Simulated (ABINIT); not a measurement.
# CuO (Tenorite) (C2/c) in ABINIT: a series of runs

Runs on CuO (Tenorite). Level: LDA. Tasks: single point.

Everything below comes from runs of ABINIT 10.8.3 (patched build). Logs are shortened: lines on timing, memory, paths and dates and some standing lists are left out, and cuts for length are marked. The log counts tension as positive stress, the text compression.

### 1 The crystal as given

Symmetry: C2/c, No. 15, monoclinic system. Conventional cell: a = 4.684 Å, b = 3.423 Å, c = 5.129 Å, α = 90.00°, β = 99.54°, γ = 90.00°. Around Cu (site symmetry -1) lie 4 O at 1.95 to 1.96 Å. O (site symmetry 2) is surrounded by 4 Cu at 1.95 to 1.96 Å.

### 2 Single point, LDA

run.abi reads:

```
# Pseudopotentials
pp_dirpath "./"
pseudos "Cu.upf, O.upf"

# Structure
acell 3*1.0 Angstrom
rprim
     2.3418500000    -1.7113000000     0.0000000000
     2.3418500000     1.7113000000     0.0000000000
    -0.8500274268     0.0000000000     5.0578693947
ntypat 2
znucl 29 8
natom 4
typat 1 1 2 2
xred
     0.5000000000     0.0000000000     0.5000000000
     0.0000000000     0.5000000000     0.0000000000
     0.4184000000     0.5816000000     0.7500000000
     0.5816000000     0.4184000000     0.2500000000
chkprim 0
chksymtnons 0
tolsym 1.0e-6

# Plane-wave basis
ecut 46.0

# k points
kptopt 1
ngkpt 8 8 4
nshiftk 1
shiftk 0.0 0.0 0.0

# Exchange and correlation
ixc 7

# Bands and occupations
nband 30
occopt 3
tsmear 0.05 eV

# SCF cycle
nstep 100
tolvrs 1.0e-10

# Output
iomode 3
prtwf 0
prtden 0
prteig 0
prtebands 0
enunit 1
```

Potentials or basis: PseudoDojo NC SR LDA v0.4.1 standard.

Started as:

```console
$ mpirun --bind-to none -np 4 abinit run.abi > log 2>&1
```

run.abo:

```text
.Version 10.8.3 of ABINIT
 Symmetries : space group C2/c (# 15); Bravais mC (1-face-center monocl.)
================================================================================
 Values of the parameters that define the memory need of the present run
     intxc =       0    ionmov =       0      iscf =       7    lmnmax =       6
     lnmax =       6     mgfft =      60  mpssoang =       3    mqgrid =    3001
     natom =       4  nloc_mem =       1    nspden =       1   nspinor =       1
    nsppol =       1      nsym =       4    n1xccc =    2501    ntypat =       2
    occopt =       3   xclevel =       1
       mpw =        4097          nfft =       77760          nkpt =          78
================================================================================
================================================================================

--------------------------------------------------------------------------------
------------- Echo of variables that govern the present computation ------------
--------------------------------------------------------------------------------
 -outvars: echo values of preprocessed input variables --------
            acell      1.8897261259E+00  1.8897261259E+00  1.8897261259E+00 Bohr
              amu      6.35460000E+01  1.59994000E+01
          chkprim           0
      chksymtnons           0
             ecut      4.60000000E+01 Hartree
           enunit           1
                       outvar_i_n : Printing only first  50 k-points.
              ixc           7
                       outvar_i_n : Printing only first  50 k-points.
         kptrlatt        8    0    0      0    8    0      0    0    4
          kptrlen      3.87681094E+01
            natom           4
            nband          30
            ngfft          36      36      60
             nkpt          78
            nstep         100
             nsym           4
           ntypat           2
                       prtocc : prtvol=0, do not print more k-points.
           occopt           3
           prtden           0
        prtebands           0
           prteig           0
            prtwf           0
            rprim      2.3418500000E+00 -1.7113000000E+00  0.0000000000E+00
                       2.3418500000E+00  1.7113000000E+00  0.0000000000E+00
                      -8.5002742680E-01  0.0000000000E+00  5.0578693947E+00
          spgroup          15
           tolsym      1.00000000E-06
           tolvrs      1.00000000E-10
           tsmear      1.83746611E-03 Hartree
            typat      1  1  2  2
                       outvars : Printing only first  50 k-points.
           xangst      7.4591128660E-01 -8.5565000000E-01  2.5289346973E+00
                       1.1709250000E+00  8.5565000000E-01  0.0000000000E+00
                       1.7043294299E+00  2.7928416000E-01  3.7934020460E+00
                       2.1293431433E+00 -2.7928416000E-01  1.2644673487E+00
            xcart      1.4095680459E+00 -1.6169441596E+00  4.7789939683E+00
                       2.2127275640E+00  1.6169441596E+00  0.0000000000E+00
                       3.2207158508E+00  5.2777057370E-01  7.1684909524E+00
                       4.0238753689E+00 -5.2777057370E-01  2.3894969841E+00
             xred      5.0000000000E-01 -2.7550082882E-17  5.0000000000E-01
                      -9.3324923672E-18  5.0000000000E-01  0.0000000000E+00
                       4.1840000000E-01  5.8160000000E-01  7.5000000000E-01
                       5.8160000000E-01  4.1840000000E-01  2.5000000000E-01
            znucl       29.00000    8.00000

================================================================================

 chkinp: Checking input parameters for consistency.

================================================================================
== DATASET  1 ==================================================================

--- !DatasetInfo
iteration_state: {dtset: 1, }
dimensions: {natom: 4, nkpt: 78, mband: 30, nsppol: 1, nspinor: 1, nspden: 1, mpw: 4097, }
cutoff_energies: {ecut:  46.0, pawecutdg:  -1.0, }
electrons: {nelect:   5.00000000E+01, charge:   0.00000000E+00, occopt:   3.00000000E+00, tsmear:   1.83746611E-03, }
meta: {optdriver: 0, ionmov: 0, optcell: 0, iscf: 7, paral_kgb: 0, }
...

 Exchange-correlation functional for the present dataset will be:
  LDA: Perdew-Wang 92 LSD fit to Ceperley-Alder data - ixc=7
  J.P.Perdew and Y.Wang, PRB 45, 13244 (1992)

 Real(R)+Recip(G) space primitive vectors, cartesian coordinates (Bohr,Bohr^-1):
 R(1)=  4.4254551 -3.2338883  0.0000000  G(1)=  0.1129827 -0.1546126  0.0189879
 R(2)=  4.4254551  3.2338883  0.0000000  G(2)=  0.1129827  0.1546126  0.0189879
 R(3)= -1.6063190  0.0000000  9.5579879  G(3)=  0.0000000  0.0000000  0.1046245
 Unit cell volume ucvol=  2.7357691E+02 bohr^3
 Angles (23,13,12)=  9.76901193E+01  9.76901193E+01  7.23147146E+01 degrees

 getcut: wavevector=  0.0000  0.0000  0.0000  ngfft=  36  36  60
         ecut(hartree)=     46.000   => boxcut(ratio)=   2.02805

--- Pseudopotential description ------------------------------------------------
- pspini: atom type   1  psp file is ./Cu.upf
12 -1012 2 -1 1456                            pspcod,pspxc,lmax,lloc,mmax
     nproj     2     2     2

- pspini: atom type   2  psp file is ./O.upf
12 -1012 2 -1 926                             pspcod,pspxc,lmax,lloc,mmax
     nproj     2     2     1

   2.80337042E+03                                ecore*ucvol(ha*bohr**3)
--------------------------------------------------------------------------------

================================================================================

--- !BeginCycle
iteration_state: {dtset: 1, }
solver: {iscf: 7, nstep: 100, nline: 4, wfoptalg: 0, }
tolerances: {tolvrs: 1.00E-10, }
...

     iter   Etot(hartree)      deltaE(h)  residm     vres2
 ETOT  1  -408.87200471178    -4.089E+02 3.533E-01 7.327E+03
 ETOT  2  -406.75859697894     2.113E+00 1.911E-01 2.321E+04
 ETOT  3  -411.53123316544    -4.773E+00 7.235E-02 1.304E+03
 ETOT  4  -411.73969048307    -2.085E-01 2.882E-02 5.205E+02
 ETOT  5  -411.82986471536    -9.017E-02 4.117E-03 1.301E+02
 ETOT  6  -411.86049667060    -3.063E-02 1.178E-03 3.400E+00
 ETOT  7  -411.86126216620    -7.655E-04 1.338E-03 3.936E-01
 ETOT  8  -411.86136838031    -1.062E-04 9.890E-04 6.815E-04
 ETOT  9  -411.86136836539     1.492E-08 1.445E-03 1.186E-03
 ETOT 10  -411.86136866157    -2.962E-07 7.094E-04 7.174E-07
 ETOT 11  -411.86136866196    -3.864E-10 7.894E-04 1.118E-07
 ETOT 12  -411.86136866198    -2.080E-11 3.055E-04 8.355E-10
 ETOT 13  -411.86136866198    -1.194E-12 2.995E-04 7.829E-11

 At SCF step   13       vres2   =  7.83E-11 < tolvrs=  1.00E-10 =>converged.

 Cartesian components of stress tensor (hartree/bohr^3)
  sigma(1 1)=  3.67225488E-04  sigma(3 2)=  0.00000000E+00
  sigma(2 2)=  1.91483324E-04  sigma(3 1)= -1.39728706E-05
  sigma(3 3)=  4.29856382E-04  sigma(2 1)=  0.00000000E+00

--- !ResultsGS
iteration_state: {dtset: 1, }
comment   : Summary of ground state results
lattice_vectors:
- [  4.4254551,  -3.2338883,   0.0000000, ]
- [  4.4254551,   3.2338883,   0.0000000, ]
- [ -1.6063190,   0.0000000,   9.5579879, ]
lattice_lengths: [   5.48112,    5.48112,    9.69203, ]
lattice_angles: [ 97.690,  97.690,  72.315, ] # degrees, (23, 13, 12)
lattice_volume:   2.7357691E+02
convergence: {deltae: -1.194E-12, res2:  7.829E-11, residm:  2.995E-04, diffor: null, }
etotal    :  -4.11861369E+02
entropy   :   0.00000000E+00
fermie    :   2.42046477E-01
cartesian_stress_tensor: # hartree/bohr^3
- [  3.67225488E-04,   0.00000000E+00,  -1.39728706E-05, ]
- [  0.00000000E+00,   1.91483324E-04,   0.00000000E+00, ]
- [ -1.39728706E-05,   0.00000000E+00,   4.29856382E-04, ]
pressure_GPa:  -9.6949E+00
xred      :
- [  5.0000E-01,  -2.7550E-17,   5.0000E-01, Cu]
- [ -9.3325E-18,   5.0000E-01,   0.0000E+00, Cu]
- [  4.1840E-01,   5.8160E-01,   7.5000E-01,  O]
- [  5.8160E-01,   4.1840E-01,   2.5000E-01,  O]
cartesian_forces: # hartree/bohr
- [ -0.00000000E+00,  -0.00000000E+00,  -0.00000000E+00, ]
- [ -0.00000000E+00,  -0.00000000E+00,  -0.00000000E+00, ]
- [ -1.49718555E-19,  -9.61587590E-03,  -8.34338879E-21, ]
- [  1.49718555E-19,   9.61587590E-03,   8.34338879E-21, ]
force_length_stats: {min:   0.00000000E+00, max:   9.61587590E-03, mean:   4.80793795E-03, }
...

 Integrated electronic density in atomic spheres:
 ------------------------------------------------
 Atom  Sphere_radius  Integrated_density
    1        2.00000         17.30548371
    2        2.00000         17.30548371
    3        2.00000          6.17094665
    4        2.00000          6.17094665
================================================================================

 ----iterations are completed or convergence reached----

 Mean square residual over all n,k,spin=   13.125E-08; max=  29.946E-05
 reduced coordinates (array xred) for    4 atoms
       0.500000000000     -0.000000000000      0.500000000000
      -0.000000000000      0.500000000000      0.000000000000
       0.418400000000      0.581600000000      0.750000000000
       0.581600000000      0.418400000000      0.250000000000
 rms dE/dt=  1.7954E-02; max dE/dt=  3.1097E-02; dE/dt below (all hartree)
    1       0.000000000000      0.000000000000      0.000000000000
    2       0.000000000000      0.000000000000      0.000000000000
    3      -0.031096668736      0.031096668736      0.000000000000
    4       0.031096668736     -0.031096668736      0.000000000000

 cartesian coordinates (angstrom) at end:
    1      0.74591128660000    -0.85565000000000     2.52893469735000
    2      1.17092500000000     0.85565000000000     0.00000000000000
    3      1.70432942990000     0.27928416000000     3.79340204602500
    4      2.12934314330000    -0.27928416000000     1.26446734867500

 cartesian forces (hartree/bohr) at end:
    1     -0.00000000000000    -0.00000000000000    -0.00000000000000
    2     -0.00000000000000    -0.00000000000000    -0.00000000000000
    3     -0.00000000000000    -0.00961587589502    -0.00000000000000
    4      0.00000000000000     0.00961587589502     0.00000000000000
 frms,max,avg= 3.9256649E-03 9.6158759E-03   0.000E+00  0.000E+00  0.000E+00 h/b

 cartesian forces (eV/Angstrom) at end:
    1     -0.00000000000000    -0.00000000000000    -0.00000000000000
    2     -0.00000000000000    -0.00000000000000    -0.00000000000000
    3     -0.00000000000000    -0.49446821945312    -0.00000000000000
    4      0.00000000000000     0.49446821945312     0.00000000000000
 frms,max,avg= 2.0186581E-01 4.9446822E-01   0.000E+00  0.000E+00  0.000E+00 e/A
 length scales=  1.889726125908  1.889726125908  1.889726125908 bohr
              =  1.000000000000  1.000000000000  1.000000000000 angstroms
 Fermi (or HOMO) energy (eV) =   6.58642   Average Vxc (eV)= -12.90066
 Eigenvalues (   eV  ) for nkpt=  78  k points:
 kpt#   1, nband= 30, wtk=  0.00391, kpt=  0.0000  0.0000  0.0000 (reduced coord)
-105.13472 -105.13401  -63.15201  -63.15163  -63.11071  -63.10198  -62.69932  -62.69884
 -13.10049  -11.69430   -1.71000    0.92726    1.34855    3.27882    3.42482    3.44155
   3.54163    3.65406    3.85206    4.02250    4.24854    4.43179    4.49545    4.99484
   6.79848    7.51230    8.26888   12.48704   14.57249   19.71033
 prteigrs : prtvol=0 or 1, do not print more k-points.

--- !EnergyTerms
iteration_state     : {dtset: 1, }
comment             : Components of total free energy in Hartree
kinetic             :  1.95800605414111E+02
hartree             :  1.34935533829432E+02
xc                  : -5.41871948513368E+01
Ewald energy        : -2.48584466332425E+02
psp_core            :  1.02471018587614E+01
local_psp           : -3.77556718845897E+02
non_local_psp       : -7.25155709810499E+01
internal            : -4.11860709908404E+02
'-kT*entropy'       : -6.58753578075887E-04
total_energy        : -4.11861368661983E+02
total_energy_eV     : -1.12073187824596E+04
band_energy         : -4.14436179630088E+01
...

 Cartesian components of stress tensor (hartree/bohr^3)
  sigma(1 1)=  3.67225488E-04  sigma(3 2)=  0.00000000E+00
  sigma(2 2)=  1.91483324E-04  sigma(3 1)= -1.39728706E-05
  sigma(3 3)=  4.29856382E-04  sigma(2 1)=  0.00000000E+00

-Cartesian components of stress tensor (GPa)         [Pressure= -9.6949E+00 GPa]
- sigma(1 1)=  1.08041469E+01  sigma(3 2)=  0.00000000E+00
- sigma(2 2)=  5.63363389E+00  sigma(3 1)= -4.11096046E-01
- sigma(3 3)=  1.26468114E+01  sigma(2 1)=  0.00000000E+00

== END DATASET(S) ==============================================================
================================================================================

 -outvars: echo values of variables after computation  --------
            acell      1.8897261259E+00  1.8897261259E+00  1.8897261259E+00 Bohr
           etotal     -4.1186136866E+02
            fcart     -0.0000000000E+00 -0.0000000000E+00 -0.0000000000E+00
                      -0.0000000000E+00 -0.0000000000E+00 -0.0000000000E+00
                      -1.4971855527E-19 -9.6158758950E-03 -8.3433887949E-21
                       1.4971855527E-19  9.6158758950E-03  8.3433887949E-21
            rprim      2.3418500000E+00 -1.7113000000E+00  0.0000000000E+00
                       2.3418500000E+00  1.7113000000E+00  0.0000000000E+00
                      -8.5002742680E-01  0.0000000000E+00  5.0578693947E+00
           strten      3.6722548825E-04  1.9148332378E-04  4.2985638237E-04
                       0.0000000000E+00 -1.3972870583E-05  0.0000000000E+00
           xangst      7.4591128660E-01 -8.5565000000E-01  2.5289346973E+00
                       1.1709250000E+00  8.5565000000E-01  0.0000000000E+00
                       1.7043294299E+00  2.7928416000E-01  3.7934020460E+00
                       2.1293431433E+00 -2.7928416000E-01  1.2644673487E+00
             xred      5.0000000000E-01 -2.7550082882E-17  5.0000000000E-01
                      -9.3324923672E-18  5.0000000000E-01  0.0000000000E+00
                       4.1840000000E-01  5.8160000000E-01  7.5000000000E-01
                       5.8160000000E-01  4.1840000000E-01  2.5000000000E-01
 Calculation completed.
```

It took 97 s on 4 MPI ranks of Arm Neoverse V2, shared host; peak memory 0.4 GiB.

What came out:

```
Free energy                                           : -11207.3188 eV
Pressure                                              : -9.7 GPa
Largest force                                         : 0.494 eV/Å
Band gap on the k mesh                                : none (metal or under the smearing width)
Valence electrons inside the program's atomic spheres : Cu 17.31; O 6.17
```

Forces on the atoms (eV/Å):
```
Cu   0.000  0.000  0.000
Cu   0.000  0.000  0.000
O    0.000 -0.494  0.000
O    0.000  0.494  0.000
```

Caveat: the run has no spin polarisation; semilocal functionals often make such compounds metallic where correlation or magnetic order opens a gap, which also shifts bond lengths.

### 3 Single point, LDA

Changes to run.abi since step 2:

```diff
@@ -5,7 +5,7 @@
 # Structure
-acell 3*1.0 Angstrom
+acell 2.9004842893 2.9004842893 5.1288 Angstrom
 rprim
-     2.3418500000    -1.7113000000     0.0000000000
-     2.3418500000     1.7113000000     0.0000000000
-    -0.8500274268     0.0000000000     5.0578693947
+     0.8073996500    -0.5900049196     0.0000000000
+     0.8073996500     0.5900049196     0.0000000000
+    -0.1657361228     0.0000000000     0.9861701362
 ntypat 2
@@ -24,3 +24,3 @@
 # Plane-wave basis
-ecut 46.0
+ecut 1251.723767 eV
 
@@ -47,5 +47,9 @@
 prtwf 0
-prtden 0
 prteig 0
 prtebands 0
-enunit 1
+enunit 2
+prtden 1
+prtvha 1
+prtvclmb 1
+prtpot 1
+prtelf 1
```

Potentials or basis: PseudoDojo NC SR LDA v0.4.1 standard.

Started as:

```console
$ mpirun --bind-to none -np 4 abinit run.abi > log 2>&1
```

Wall time 56 s (4 MPI ranks of AMD EPYC 9R45 (Zen 5), shared host); peak memory 0.4 GiB.

The run converged. Its results:

```
Free energy                                           : -11207.3188 eV
Pressure                                              : -9.7 GPa
Largest force                                         : 0.494 eV/Å
Band gap on the k mesh                                : none (metal or under the smearing width)
Valence electrons inside the program's atomic spheres : Cu 17.31; O 6.17
```

Forces on the atoms (eV/Å):
```
Cu   0.000  0.000  0.000
Cu   0.000  0.000  0.000
O    0.000 -0.494  0.000
O    0.000  0.494  0.000
```

Stress tensor (GPa, compression positive):
```
-10.80   0.00   0.41
  0.00  -5.63   0.00
  0.41   0.00 -12.65
```

Levels at points of the mesh, in eV from the Fermi level:
```
           k point  band 22  band 23  band 24  band 25  band 26  band 27  band 28  band 29
(0.00, 0.00, 0.00)    -2.15    -2.09    -1.59     0.21     0.93     1.68     5.90     7.99
(0.50, 0.00, 0.00)    -1.53    -1.47    -1.34    -0.03     0.23     4.67     6.16     6.80
(0.50, 0.50, 0.00)    -2.06    -1.67    -1.14    -0.61     1.05     3.19     6.87     8.33
(0.00, 0.00, 0.50)    -2.17    -1.47    -1.47     0.21     0.21     3.86     3.86    11.49
(0.50, 0.00, 0.50)    -2.07    -1.67    -1.53    -0.08     0.74     4.96     6.36     7.88
(0.50, 0.50, 0.50)    -1.60    -1.23    -1.23    -0.44    -0.44     5.06     5.06     8.80
```

Caveat: the run has no spin polarisation; semilocal functionals often make such compounds metallic where correlation or magnetic order opens a gap, which also shifts bond lengths. With open d or f shells a metallic result of LDA can be an artefact of self-interaction; +U or a hybrid may open a gap.

[end of part 1 of 2]
